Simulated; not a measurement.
**Polymorphs of CrO₂**

Level of theory: DFT PBE+D3(BJ), scalar-relativistic, plane waves, PAW. Settings: cutoff 420 eV, Γ-centred meshes spaced at most about 0.3 Å⁻¹, and about 0.25 Å⁻¹ or finer for metals (2π included), Gaussian smearing. Spin is collinear.

The zero of energy is the elements' standard structures at the same level (O₂ as a molecule); no fitted shifts are applied.

These are static total energies at zero pressure. The comparison covers the computed candidates alone. In such compounds of Cr a zero gap at this level may well be an artefact, since no Hubbard U is applied. Another magnetic order may lie lower.

Invented guesses and database cells were relaxed alike, and ends that match in structure, energy and magnetic state were merged. ΔE counts from the first row. Coordination counts O atoms around Cr (those within 1.25 times the shortest such distance or 1.15 times the sum of covalent radii). The ends were matched against large subsets of the Crystallography Open Database and the Materials Project, so a missing match doesn't prove that a structure is unreported.

| # | reached from | type and space group | atoms | Å³/atom | coordination | ΔE (meV/atom) | gap on mesh (eV) | moments | in databases |
| --- | --- | --- | --- | --- | --- | --- | --- | --- | --- |
| 1 | a Materials Project cell | rutile, P4_2/mnm (No. 136) | 6 | 9.5 | Cr 6 | 0 | 0.00 | parallel, 1.7 μB | Materials Project, matches COD |
| 2 | close-packed anion layers stacked AB | cadmium iodide, P-3m1 (No. 164) | 3 | 10.8 | Cr 6 | 196 | 0.00 | parallel, 1.7 μB | no match |
| 3 | sheets of the HgO2 type stacked in turn | P4/mmm (No. 123) | 3 | 19.1 | Cr 2 | 1794 | 0.00 | parallel, 1.5 μB, with smaller opposite ones on O | no match |

The lowest: Space group P4_2/mnm (No. 136), tetragonal, a = 4.421 Å, c = 2.912 Å. Around Cr lie 6 O at 1.90–1.91 Å; O has 3 Cr at 1.90–1.91 Å. Its energy over the elements is −1.92 eV/atom. It is a structure that the Crystallography Open Database (COD) lists.

Space group P4_2/mnm (No. 136). a = 4.421 Å, b = 4.421 Å, c = 2.912 Å, α = 90.00°, β = 90.00°, γ = 90.00°
```tsv
atom	site	symmetry	x	y	z
Cr	2b	m.mm	0.0000	0.0000	0.5000
O	4f	m.2m	0.1967	0.1967	0.0000
```

The second: Space group P-3m1 (No. 164), trigonal, a = 2.881 Å, c = 4.513 Å. Cr is surrounded by 6 O at 1.92 Å; O has 3 Cr at 1.92 Å. Counting O atoms around Cr, the first and the second both have Cr 6. Cells relaxed within their symmetry can be saddle points.

```cif
data_structure
_symmetry_space_group_name_H-M 'P-3m1'
_symmetry_Int_Tables_number 164
_cell_length_a 2.8805
_cell_length_b 2.8805
_cell_length_c 4.5128
_cell_angle_alpha 90.000
_cell_angle_beta 90.000
_cell_angle_gamma 120.000
_cell_volume 32.43
loop_
_atom_site_label
_atom_site_type_symbol
_atom_site_symmetry_multiplicity
_atom_site_Wyckoff_symbol
_atom_site_fract_x
_atom_site_fract_y
_atom_site_fract_z
_atom_site_occupancy
Cr1 Cr 1 a 0.00000 0.00000 0.00000 1
O1 O 2 d 0.33333 0.66667 0.78919 1
```

Some types were kept out of the candidates beforehand, so the set may lack a known form.
